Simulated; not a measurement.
The elements of this relaxed crystal are hidden behind letters.

```
lattice vectors (Å)
   2.2439    1.2955    3.9482
  -2.2439    1.2955    3.9482
   0.0000   -2.5911    3.9482
fractional positions
X 0.5000 0.5000 0.5000
X 0.0000 0.0000 0.0000
Z 0.3757 0.1243 0.7500
Z 0.7500 0.3757 0.1243
Z 0.1243 0.7500 0.3757
Z 0.6243 0.8757 0.2500
Z 0.2500 0.6243 0.8757
Z 0.8757 0.2500 0.6243
```

Computed with DFT PBE, scalar-relativistic, plane waves, PAW. Plane waves to 420 eV, a 6×6×6 mesh through Γ for the 8-atom cell and 0.02 eV Gaussian smearing; no spin polarisation.

| Quantity | Value |
| --- | --- |
| Space group | R-3c (No. 167) |
| Conventional cell | a = 4.488 Å, c = 11.844 Å |
| Volume per atom | 8.61 Å³ |
| Density | 1.45 g/cm³ |
| Formation energy | −0.003 eV/atom |
| Gap on the 6×6×6 mesh of the 8-atom cell | 2.16 eV |

Energies are uncorrected and count from the elements' standard states at the same level.

Task: X is a p-block element of period 3 and Z is an s-block element of period 1. Which elements are they?

Result: X = Al, Z = H, so the formula is AlH3, here in the AlF3 type. Density times volume gives a mean mass of 1.45 × 8.61/1.6605 = 7.5 u per atom, and this set has 7.5 u. Among the elements that the hints allow, noble gases aside, only these give it. Around Al lie 6 H at 1.72 Å; H is surrounded by 2 Al at 1.72 Å.

Kohn–Sham gaps at this level usually fall short of measured ones. A later test with randomly moved atoms came back to the same energy, though modes that don't fit the test's cell weren't probed.

Wall times with 8 atoms in the input, where recorded: PBE single point, 1.8 s; PBE cell relaxation, 11 s. They ran on one thread of Arm Neoverse V2. Launch command: `dft run input.yaml --threads 1 --pin off --max-ram 2560MiB --backend cpu --events-out ev --progress --plain --runs-dir out`. Each time covers all that its run computed. The hosts were shared, so the times are rough. The program was a development build.
